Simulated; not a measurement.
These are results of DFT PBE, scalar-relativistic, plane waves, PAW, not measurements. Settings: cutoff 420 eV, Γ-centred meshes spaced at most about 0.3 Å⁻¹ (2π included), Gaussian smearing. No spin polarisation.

Temperature and zero-point effects are left out.

Compare these two cells of ZrO2, each relaxed at this level.

A.

```xyz
12
Lattice="5.1897 0.0000 0.0000 0.0000 5.2419 0.0000 -0.9045 0.0000 5.3016" Properties=species:S:1:pos:R:3 pbc="T T T"
Zr    1.2412    0.2295    1.1134
Zr    3.4963    2.8504    1.5374
Zr    3.0441    5.0124    4.1882
Zr    0.7890    2.3915    3.7642
O     1.9103    3.9667    2.5212
O     2.8273    1.3457    0.1296
O     2.3750    1.2752    2.7804
O     1.4580    3.8962    5.1720
O     0.0206    1.7105    1.8558
O     4.7169    4.3315    0.7950
O     4.2646    3.5314    3.4459
O    -0.4316    0.9104    4.5066
```

B.

```xyz
6
Lattice="-2.0156 2.0156 5.3802 2.0156 -2.0156 5.3802 2.0156 2.0156 -5.3802" Properties=species:S:1:pos:R:3 pbc="T T T"
Zr    0.0000    0.0000    0.0000
Zr    0.0000    2.0156    2.6901
O     0.0000    0.0000    8.5956
O     0.0000    0.0000    2.1648
O     0.0000    2.0156    4.8549
O     0.0000    2.0156    0.5253
```

Question: Which is lower in energy, and by how much?

Answer: A is lower, by 8 meV/atom. A has space group P2_1/c (No. 14), 12.0 Å³/atom and a gap of 3.65 eV on its mesh; B has the anatase type, space group I4_1/amd (No. 141), 14.6 Å³/atom and a gap of 3.91 eV. Counting O atoms around Zr (those within 1.25 times the shortest such distance or 1.15 times the sum of covalent radii), A has Zr 7 and B has Zr 6. The denser one is the lower, and pressure would at first widen the difference. Origin: A, reached from a cell as deposited in COD, among other starts; B, reached from a Materials Project cell.

Kohn–Sham gaps at this level usually fall short of measured ones.

The ordering agrees with experience: A is baddeleyite, the form zirconia takes at ambient conditions, whereas the anatase type is familiar from TiO2. The main reason is probably cation size. Zr4+ is larger than Ti4+ and, with an empty d shell, has little directional preference, so it gains electrostatically from a seventh oxygen neighbour. To supply it, half of the oxygens in baddeleyite bind four Zr instead of three. The gain is partly offset by longer, less even Zr–O bonds and closer oxygen contacts, which suggests why a large difference in density comes with only 8 meV/atom in energy. PBE often favours open frameworks, so the true margin may be larger.

Both gaps separate mainly O 2p states from empty Zr 4d states. The wider gap of B therefore reflects how these bands are placed and broadened in each framework, and is no sign of greater stability. The comparison leaves open where the tetragonal and orthorhombic polymorphs would fall.
